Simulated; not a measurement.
# CdPbS2: band structure with r2SCAN

CdPbS2:

```
CELL_PARAMETERS angstrom
4.09158 0.00000 0.00000
0.00000 4.09158 0.00000
0.00000 0.00000 5.79443
ATOMIC_POSITIONS crystal
Pb 0.50000 0.50000 0.50000
Cd 0.00000 0.00000 0.00000
S 0.50000 0.50000 0.00000
S 0.00000 0.00000 0.50000
```

The cell comes from a database or a generator and needn't be the stable form of this composition.

- Program: an electronic-structure code
- Task: band structure
- Functional: r2SCAN
- Potentials or basis: all-electron LAPW, scalar-relativistic
- Cutoff: 173 eV (chosen from the basis error)
- Basis error allowed: 0.002 eV/atom
- k mesh: 7 × 7 × 5
- Occupations: fermi-dirac, width 0.05 eV
- Spin: no spin polarisation

| Quantity | Value |
| --- | --- |
| Pressure | -1.8 GPa |
| Band gap along the path | none (metal or under the smearing width) |

Stress tensor (GPa, compression positive):
```
-1.70  0.00  0.00
 0.00 -1.70  0.00
 0.00  0.00 -2.04
```

Levels at the corners of the path, in eV from the Fermi level:
| point | band 39 | band 40 | band 41 | band 42 | band 43 | band 44 | band 45 | band 46 |
| --- | --- | --- | --- | --- | --- | --- | --- | --- |
| Γ | -3.47 | -2.11 | -2.08 | -2.08 | -0.72 | 4.60 | 6.48 | 6.48 |
| X | -3.33 | -1.98 | -1.61 | -0.35 | 1.63 | 2.93 | 3.32 | 3.86 |
| M | -3.71 | -3.30 | -3.30 | -3.07 | -0.78 | 4.64 | 4.64 | 6.70 |
| Γ | -3.47 | -2.11 | -2.08 | -2.08 | -0.72 | 4.60 | 6.48 | 6.48 |
| Z | -3.08 | -2.47 | -2.47 | -1.35 | 1.18 | 3.24 | 5.12 | 5.23 |
| R | -1.89 | -1.49 | -1.47 | 0.54 | 1.12 | 1.49 | 2.40 | 3.76 |
| A | -3.97 | -3.97 | -3.73 | -0.89 | 1.79 | 2.83 | 5.44 | 5.55 |
| Z | -3.08 | -2.47 | -2.47 | -1.35 | 1.18 | 3.24 | 5.12 | 5.23 |

It took 23 s on 2 threads of Arm Neoverse V1 (shared host), peak memory 0.56 GiB.

Caveat: spin-orbit coupling is left out, which moves the levels of the heavy elements.
